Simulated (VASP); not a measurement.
The system is GdZn.

```xyz
2
Lattice="3.6180 0.0000 0.0000 0.0000 3.6180 0.0000 0.0000 0.0000 3.6180" Properties=species:S:1:pos:R:3 pbc="T T T"
Gd    0.0000    0.0000    0.0000
Zn    1.8090    1.8090    1.8090
```

Base run:

* Program: VASP 6.6.1
* Functional: PBEsol
* Potentials or basis: VASP PAW PBE potentials, release 64 (Gd, Zn)
* Cutoff: 600 eV
* k mesh: 9 × 9 × 9
* Occupations: fermi-dirac, width 0.05 eV
* Spin: collinear spin, ferromagnetic start
* Starting moments: [7.0, 0.0] μB
* Hubbard terms: Gd f U = 6.0 eV

Its results: band gap on the k mesh none (metal or under the smearing width); pressure -3.2 GPa; net moment 7.72 μB per cell; site moments Gd +7.08; Zn +0.03 μB.

After a change of settings the same cell gave: band gap on the k mesh none (metal or under the smearing width); pressure -1.6 GPa; net moment 7.78 μB per cell; site moments Gd +7.02; Zn +0.01 μB. Which change was it?
A. cutoff from 600 eV to 520 eV; k mesh from 9 × 9 × 9 to 13 × 13 × 13
B. functional from PBEsol to r2SCAN; cutoff from 600 eV to 520 eV; hubbard terms from Gd f U = 6.0 eV to none
C. cutoff from 600 eV to 700 eV

B.

Caveats: the PAW data sets were made with another functional, which shifts forces and pressure a little; spin-orbit coupling is left out, which moves the levels of the heavy elements; without U or exact exchange the f levels are misplaced, which can shift volumes (some runs).

Time and hardware: 5 timed runs behind this (inputs of 2 atoms) took 2.2 to 13 min of wall time each (median 3 min), on one MPI rank of Intel Xeon Platinum 8259CL (Skylake/Cascade Lake). Launch command: `mpirun -np 1 vasp_std > vasp.out`. The hosts were shared, so the times are rough.
